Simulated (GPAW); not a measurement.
# NbC (Niobocarbide) (Fm-3m) in GPAW: single point with PBE

Aim: the single point of NbC (Niobocarbide) with PBE.

Program: GPAW 26.7.0. These are calculated values, not measurements. Logs are shortened: lines on timing, memory, paths and dates and some standing lists are left out, and cuts for length are marked. The log counts tension as positive stress, the text compression.

### Step 1. Starting point

Symmetry: Fm-3m, No. 225, cubic system. Conventional cell: a = 4.469 Å, b = 4.469 Å, c = 4.469 Å, α = 90.00°, β = 90.00°, γ = 90.00°. Around Nb (site symmetry m-3m) lie 6 C at 2.23 Å. C (site symmetry m-3m) is surrounded by 6 Nb at 2.23 Å.

### Step 2. Single point, PBE

run.py

```python
import spglib
from ase import Atoms
from ase.dft.bandgap import bandgap
from ase.io import read, write
from ase.units import GPa
from gpaw import GPAW, PW

atoms = read('NbC.cif')
cell, positions, numbers = spglib.find_primitive(
    (atoms.cell[:], atoms.get_scaled_positions(), atoms.numbers), symprec=1e-4)
atoms = Atoms(numbers, cell=cell, scaled_positions=positions, pbc=True)

calc = GPAW(mode=PW(500),
            xc='PBE',
            kpts={'size': (8, 8, 8), 'gamma': True},
            occupations={'name': 'fermi-dirac', 'width': 0.05},
            nbands=19,
            convergence={'density': 1e-05, 'energy': 1e-05},
            maxiter=75,
            txt='gpaw.txt')
atoms.calc = calc
energy = atoms.get_potential_energy()
forces = atoms.get_forces()
stress = atoms.get_stress()
calc.write('gs.gpw')
write('result.traj', atoms)
print(f'Energy: {energy:.6f} eV')
print('Forces (eV/A):')
print(forces.round(4))
print('Stress (GPa):', (stress / GPa).round(3))
print('Fermi level:', round(calc.get_fermi_level(), 4), 'eV')
print(f'Gap: {bandgap(calc)[0]:.4f} eV, direct: {bandgap(calc, direct=True)[0]:.4f} eV')
```

NbC.cif

```cif
data_NbC
_cell_length_a 4.46910000
_cell_length_b 4.46910000
_cell_length_c 4.46910000
_cell_angle_alpha 90.00000000
_cell_angle_beta 90.00000000
_cell_angle_gamma 90.00000000
_space_group_name_H-M_alt 'Fm-3m'
_space_group_name_Hall '-F 4 2 3'
_space_group_IT_number 225
loop_
_space_group_symop_operation_xyz
'x,y,z'
'-x,-y,-z'
'-y,x,z'
'y,-x,-z'
'-x,-y,z'
'x,y,-z'
'y,-x,z'
'-y,x,-z'
'x,-y,-z'
'-x,y,z'
'-y,-x,-z'
'y,x,z'
'-x,y,-z'
'x,-y,z'
'y,x,-z'
'-y,-x,z'
'z,x,y'
'-z,-x,-y'
'z,-y,x'
'-z,y,-x'
'z,-x,-y'
'-z,x,y'
'z,y,-x'
'-z,-y,x'
'-z,x,-y'
'z,-x,y'
'-z,-y,-x'
'z,y,x'
'-z,-x,y'
'z,x,-y'
'-z,y,x'
'z,-y,-x'
'y,z,x'
'-y,-z,-x'
'x,z,-y'
'-x,-z,y'
'-y,z,-x'
'y,-z,x'
'-x,z,y'
'x,-z,-y'
'-y,-z,x'
'y,z,-x'
'-x,-z,-y'
'x,z,y'
'y,-z,-x'
'-y,z,x'
'x,-z,y'
'-x,z,-y'
'x,y+1/2,z+1/2'
'-x,-y+1/2,-z+1/2'
'-y,x+1/2,z+1/2'
'y,-x+1/2,-z+1/2'
[... 63 lines left out ...]
'-z+1/2,y,-x+1/2'
'z+1/2,-x,-y+1/2'
'-z+1/2,x,y+1/2'
'z+1/2,y,-x+1/2'
'-z+1/2,-y,x+1/2'
'-z+1/2,x,-y+1/2'
'z+1/2,-x,y+1/2'
'-z+1/2,-y,-x+1/2'
'z+1/2,y,x+1/2'
'-z+1/2,-x,y+1/2'
'z+1/2,x,-y+1/2'
'-z+1/2,y,x+1/2'
'z+1/2,-y,-x+1/2'
'y+1/2,z,x+1/2'
'-y+1/2,-z,-x+1/2'
'x+1/2,z,-y+1/2'
'-x+1/2,-z,y+1/2'
'-y+1/2,z,-x+1/2'
'y+1/2,-z,x+1/2'
'-x+1/2,z,y+1/2'
'x+1/2,-z,-y+1/2'
'-y+1/2,-z,x+1/2'
'y+1/2,z,-x+1/2'
'-x+1/2,-z,-y+1/2'
'x+1/2,z,y+1/2'
'y+1/2,-z,-x+1/2'
'-y+1/2,z,x+1/2'
'x+1/2,-z,y+1/2'
'-x+1/2,z,-y+1/2'
'x+1/2,y+1/2,z'
'-x+1/2,-y+1/2,-z'
'-y+1/2,x+1/2,z'
'y+1/2,-x+1/2,-z'
'-x+1/2,-y+1/2,z'
'x+1/2,y+1/2,-z'
'y+1/2,-x+1/2,z'
'-y+1/2,x+1/2,-z'
'x+1/2,-y+1/2,-z'
'-x+1/2,y+1/2,z'
'-y+1/2,-x+1/2,-z'
'y+1/2,x+1/2,z'
'-x+1/2,y+1/2,-z'
'x+1/2,-y+1/2,z'
'y+1/2,x+1/2,-z'
'-y+1/2,-x+1/2,z'
'z+1/2,x+1/2,y'
'-z+1/2,-x+1/2,-y'
'z+1/2,-y+1/2,x'
'-z+1/2,y+1/2,-x'
'z+1/2,-x+1/2,-y'
'-z+1/2,x+1/2,y'
'z+1/2,y+1/2,-x'
'-z+1/2,-y+1/2,x'
'-z+1/2,x+1/2,-y'
'z+1/2,-x+1/2,y'
'-z+1/2,-y+1/2,-x'
'z+1/2,y+1/2,x'
'-z+1/2,-x+1/2,y'
'z+1/2,x+1/2,-y'
'-z+1/2,y+1/2,x'
'z+1/2,-y+1/2,-x'
'y+1/2,z+1/2,x'
'-y+1/2,-z+1/2,-x'
'x+1/2,z+1/2,-y'
'-x+1/2,-z+1/2,y'
'-y+1/2,z+1/2,-x'
'y+1/2,-z+1/2,x'
'-x+1/2,z+1/2,y'
'x+1/2,-z+1/2,-y'
'-y+1/2,-z+1/2,x'
'y+1/2,z+1/2,-x'
'-x+1/2,-z+1/2,-y'
'x+1/2,z+1/2,y'
'y+1/2,-z+1/2,-x'
'-y+1/2,z+1/2,x'
'x+1/2,-z+1/2,y'
'-x+1/2,z+1/2,-y'
loop_
_atom_site_label
_atom_site_type_symbol
_atom_site_symmetry_multiplicity
_atom_site_Wyckoff_symbol
_atom_site_fract_x
_atom_site_fract_y
_atom_site_fract_z
_atom_site_occupancy
Nb1 Nb 4 a 0.0000000000 0.0000000000 0.0000000000 1
C1 C 4 b 0.5000000000 0.0000000000 0.0000000000 1
```

Potentials or basis: GPAW PAW data sets (gpaw-data 1.2.1), pw.

On the command line:

```
$ OMP_NUM_THREADS=1 python run.py
```

gpaw.txt:

```text
__  _  _
 | _ |_)|_||  |
 |__||  | ||/\| - 26.7.0

Input parameters:
  mode=PW(ecut=500.0),
  convergence={'density': 1e-05, 'energy': 1e-05},
  kpts=MonkhorstPack(size=(8, 8, 8), gamma=True),
  maxiter=75,
  nbands=19,
  occupations=Occupations(name='fermi-dirac', width=0.05),
  xc=XC(name='PBE')

Diagonalizing LCAO Hamiltonian
Converting LCAO to pw mode

              C

       Nb

Atoms  # Å, Bohr magnetons
|   | symbol |        x |        y |        z |    initial magnetic moments |
|---|--------|----------|----------|----------|-----------------------------|
| 0 |     Nb | 0.000000 | 0.000000 | 0.000000 | ( 0.0000,  0.0000,  0.0000) |
| 1 |      C | 2.234550 | 2.234550 | 2.234550 | ( 0.0000,  0.0000,  0.0000) |

Unit cell  # Å
| periodic |        x |        y |        z |  lengths |    angles |
|----------|----------|----------|----------|----------|-----------|
|      yes | 0.000000 | 2.234550 | 2.234550 | 3.160131 | 60.000000 |
|      yes | 2.234550 | 0.000000 | 2.234550 | 3.160131 | 60.000000 |
|      yes | 2.234550 | 2.234550 | 0.000000 | 3.160131 | 60.000000 |

Number of symmetries: 48
Symmetry operations  # r_c * U_cc + t_c -> r_c
|    | kind |            matrix            |
|----|------|------------------------------|
|  0 |  σ   |  1, 0, 0,  1, 0,-1,  1,-1, 0 |
|  1 |  C2  |  1, 0, 0,  1,-1, 0,  1, 0,-1 |
|  2 |  E   |  1, 0, 0,  0, 1, 0,  0, 0, 1 |
|  3 |  σ   |  1, 0, 0,  0, 0, 1,  0, 1, 0 |
|  4 |  C4  |  1, 0,-1,  1, 0, 0,  1,-1, 0 |
|  5 |  S6  |  1, 0,-1,  1,-1, 0,  1, 0, 0 |
|  6 |  σ   |  1, 0,-1,  0, 1,-1,  0, 0,-1 |
|  7 |  C3  |  1, 0,-1,  0, 0,-1,  0, 1,-1 |
|  8 |  S6  |  1,-1, 0,  1, 0, 0,  1, 0,-1 |
|  9 |  C4  |  1,-1, 0,  1, 0,-1,  1, 0, 0 |
| 10 |  C3  |  1,-1, 0,  0,-1, 1,  0,-1, 0 |
| 11 |  σ   |  1,-1, 0,  0,-1, 0,  0,-1, 1 |
| 12 |  σ   |  0, 1, 0,  1, 0, 0,  0, 0, 1 |
| 13 |  C4  |  0, 1, 0,  0, 1,-1, -1, 1, 0 |
| 14 |  C3  |  0, 1, 0,  0, 0, 1,  1, 0, 0 |
| 15 |  S6  |  0, 1, 0, -1, 1, 0,  0, 1,-1 |
| 16 |  C2  |  0, 1,-1,  1, 0,-1,  0, 0,-1 |
| 17 |  σ   |  0, 1,-1,  0, 1, 0, -1, 1, 0 |
| 18 |  S4  |  0, 1,-1,  0, 0,-1,  1, 0,-1 |
| 19 |  C4  |  0, 1,-1, -1, 1, 0,  0, 1, 0 |
| 20 |  C3  |  0, 0, 1,  1, 0, 0,  0, 1, 0 |
| 21 |  σ   |  0, 0, 1,  0, 1, 0,  1, 0, 0 |
| 22 |  S6  |  0, 0, 1,  0,-1, 1, -1, 0, 1 |
| 23 |  C4  |  0, 0, 1, -1, 0, 1,  0,-1, 1 |
| 24 |  S4  |  0, 0,-1,  1, 0,-1,  0, 1,-1 |
| 25 |  C3  |  0, 0,-1,  0, 1,-1,  1, 0,-1 |
| 26 |  C2  |  0, 0,-1,  0,-1, 0, -1, 0, 0 |
| 27 |  S6  |  0, 0,-1, -1, 0, 0,  0,-1, 0 |
| 28 |  S4  |  0,-1, 1,  1,-1, 0,  0,-1, 0 |
| 29 |  C4  |  0,-1, 1,  0, 0, 1, -1, 0, 1 |
| 30 |  C2  |  0,-1, 1,  0,-1, 0,  1,-1, 0 |
| 31 |  σ   |  0,-1, 1, -1, 0, 1,  0, 0, 1 |
| 32 |  C3  |  0,-1, 0,  1,-1, 0,  0,-1, 1 |
| 33 |  S6  |  0,-1, 0,  0, 0,-1, -1, 0, 0 |
| 34 |  S4  |  0,-1, 0,  0,-1, 1,  1,-1, 0 |
| 35 |  C2  |  0,-1, 0, -1, 0, 0,  0, 0,-1 |
| 36 |  C2  | -1, 1, 0,  0, 1, 0,  0, 1,-1 |
| 37 |  S6  | -1, 1, 0,  0, 1,-1,  0, 1, 0 |
| 38 |  S4  | -1, 1, 0, -1, 0, 1, -1, 0, 0 |
| 39 |  C3  | -1, 1, 0, -1, 0, 0, -1, 0, 1 |
| 40 |  S6  | -1, 0, 1,  0, 0, 1,  0,-1, 1 |
| 41 |  C2  | -1, 0, 1,  0,-1, 1,  0, 0, 1 |
| 42 |  C3  | -1, 0, 1, -1, 1, 0, -1, 0, 0 |
| 43 |  S4  | -1, 0, 1, -1, 0, 0, -1, 1, 0 |
| 44 |  C2  | -1, 0, 0,  0, 0,-1,  0,-1, 0 |
| 45 |  i   | -1, 0, 0,  0,-1, 0,  0, 0,-1 |
[... 66 lines left out ...]
    |   4s |  2.000 |     -58.361 |    1.323 |
    |   5s |  1.000 |      -3.980 |    1.323 |
    |   4p |  6.000 |     -34.526 |    1.323 |
    |   5p |  0.000 |      -1.111 |    1.323 |
    |   4d |  4.000 |      -3.041 |    1.244 |
    |    d |        |      24.171 |    1.244 |

    Using partial waves for Nb as LCAO basis

  C:
    name:    Carbon
    Z:       6.0
    valence: 4
    core:    2
    charge:  0.0  # [|e|]
    compensation charges:
      type: gauss
      rc: 0.20  # [Å]
      lmax: 2
    cutoffs:
      filter: 1.14  # [Å]
      core: 1.14  # [Å]
    projectors
    | kind |    occ | energy [eV] | rcut [Å] |
    |------|--------|-------------|----------|
    |   2s |  2.000 |     -13.751 |    0.635 |
    |   2p |  2.000 |      -5.284 |    0.635 |
    |    s |        |      13.461 |    0.635 |
    |    p |        |      21.927 |    0.635 |
    |    d |        |       0.000 |    0.635 |

    Using partial waves for C as LCAO basis

Reference energy: -104933.775905  # eV

eigensolver:
  PPCG
  Converge bands: occupied
  niter=2

density mixing:
  MSR1-Mixer
  Pratt-step length: 0.05
  Maximum mixing coefficient: 0.75
  Old densities: 10
  SVD Regularization: 0.005
  Good broyden scale: 1.0
  Trust region scale: 1.0
  Backstep threshold: 4.0
  History deletion threshold: 6.0
  Fourier metric: weight=20.0, sigma=0.015

occupation numbers:
  Fermi-Dirac:
    width: 0.0500  # eV

poisson solver:
  ecut: 4000.0  # eV

xc functional:
  name: PBE with 2 nearest neighbor stencil

convergence criteria:
- Maximum integral of absolute [dens]ity change: 1e-05 electrons / valence electron
- Maximum [total energy] change in last 3 cyles: 1e-05 eV / valence electron
- Maximum integral of absolute [eigenst]ate change: 4e-08 eV^2 / valence electron
maximum number of iterations: 75

SCF iterations
|iter     | |      energy | eigst |  dens |
|---------|-|-------------|-------|-------|
|iter:   1| |  -24.548177 | +0.03 |       |
|iter:   2| |  -23.381191 | -2.24 | -0.73 |
|iter:   3| |  -20.713046 | -1.23 | -0.80 |
|iter:   4| |  -20.698867 | -3.07 | -1.58 |
|iter:   5| |  -20.699938 | -3.09 | -1.82 |
|iter:   6| |  -20.699512 | -4.85 | -2.74 |
|iter:   7| |  -20.699533 | -6.45 | -3.24 |
|iter:   8| |  -20.699533c| -7.51c| -3.96 |
|iter:   9| |  -20.699533c| -7.72c| -4.93 |
|iter:  10| |  -20.699533c| -9.11c| -5.84c|

Converged in 10 steps
Energy contributions relative to reference atoms: (reference = -104933.775905)

Energy contributions:
  Kinetic:           8.894545
  Coulomb:         -14.468643
  Zero:             -0.111892
  External:          0.000000
  Xc:              -15.010258
  Entropy:          -0.006572
  Spinorbit:         0.000000
  ----------------------------
  Free energy:     -20.702819
  Extrapolated:    -20.699533

dipole moment: (-16.369445, -16.369445, -16.369445)  # |e|*Ang

Fermi level: 13.425
Eigenvalues  # (at kpt = [0.000, 0.000, 0.000])
| band index |      eig [eV] | occ [0-2] |
|------------|---------------|-----------|
|          0 |       -42.483 |     2.000 |
|        ... |               |           |
|          3 |       -18.232 |     2.000 |
|          4 |        -0.131 |     2.000 |
|          5 |        11.984 |     2.000 |
|          6 |        11.984 |     2.000 |
|          7 |        11.984 |     2.000 |
|          8 |        13.078 |     1.998 |
[... 8 lines left out ...]
|         17 |        35.430 |     0.000 |
|         18 |        39.704 |     0.000 |

No gap
No difference between direct/indirect transitions

Forces  # eV/Ang
|        x |        y |        z |
|----------|----------|----------|
| -0.00000 | -0.00000 | -0.00000 |  # Nb   0
|  0.00000 |  0.00000 |  0.00000 |  # C    1

Stress tensor  # eV/Ang^3
|         x |         y |         z |
|-----------|-----------|-----------|
| -0.009248 |  0.000000 |  0.000000 |
|  0.000000 | -0.009248 |  0.000000 |
|  0.000000 |  0.000000 | -0.009248 |

# Writing to gs.gpw (mode='')
```

It took 11 s on 1 thread of Arm Neoverse V1, shared host; peak memory 0.14 GiB.

These settings aren't checked as converged: the numbers below hold their error.

Results:

| Quantity | Value |
| --- | --- |
| Free energy | -20.7028 eV |
| Pressure | 1.5 GPa |
| Band gap on the k mesh | none (metal or under the smearing width) |

Caveat: the cutoff is short for stress and forces, so pressures can be off by a GPa or more.
